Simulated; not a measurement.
**How far is PAW off for EuAgBi?**

```
Eu Ag Bi
1.0
     4.87700    0.00000    0.00000
    -2.43850    4.22361    0.00000
     0.00000    0.00000    8.13900
Eu Ag Bi
2 2 2
Direct
  0.00000 0.00000 0.00000
  0.00000 0.00000 0.50000
  0.33333 0.66667 0.75000
  0.66667 0.33333 0.25000
  0.33333 0.66667 0.25000
  0.66667 0.33333 0.75000
```

Atoms are numbered in the order listed.

The cell is COD entry 7209318, as deposited and not checked against the literature; nothing was relaxed.

Semilocal functionals without a Hubbard term describe localised f shells poorly; where the shell is localised, the real material differs.

The magnetic state is the one reached from the start moments; no search over orders was made, so it needn't be the ground state.

Spin–orbit coupling is left out, though it moves levels of the heavy atoms by tenths of an eV or more.

All numbers are computed: DFT, PBE, PAW with the program's default frozen-core files, scalar-relativistic; DFT, PBE, all-electron PAW with datasets made for the crystal, scalar-relativistic; DFT, PBE, all-electron LAPW, scalar-relativistic.

For PAW: a Γ-centred 7×7×4 k mesh, Fermi–Dirac smearing of 0.03 eV, cutoff 420 eV, spin-polarised from start moments Eu1 7, Eu2 7 μB. The crystal-made all-electron datasets (AE datasets) take a cutoff of 280 eV at this cell. LAPW targets a basis error of 1 meV/atom. The runs share mesh, smearing and spin set-up. Plane-wave (PAW) pressures include the program's estimate of the Pulay term.

Stress and pressure are positive in compression.

Levels count from the Fermi level.

```
                              quantity     PAW  AE datasets    LAPW
                        pressure (GPa)    1.69         1.75    1.74
                       stress xx (GPa)    2.16         2.21    2.20
                       stress zz (GPa)    0.76         0.83    0.83
               moment of the cell (μB)  14.008       14.009  14.009
highest filled spin-up level at A (eV)  -0.038       -0.039  -0.039
  lowest empty spin-up level at A (eV)   0.220        0.222   0.222
highest filled spin-up level at K (eV)  -0.192       -0.193  -0.193
  lowest empty spin-up level at K (eV)   1.574        1.585   1.585
highest filled spin-up level at Γ (eV)  -0.216       -0.217  -0.217
  lowest empty spin-up level at Γ (eV)   0.399        0.397   0.397
```

PAW's pressure differs from the LAPW value by -0.05 GPa. Datasets made for the crystal and LAPW share parts of one code, so their agreement isn't an independent check.

Timing: 3 timed runs behind this (inputs of 6 atoms) took 63 s to 5.4 min of wall time each, on 2 threads (processor not recorded). The program was a development build.
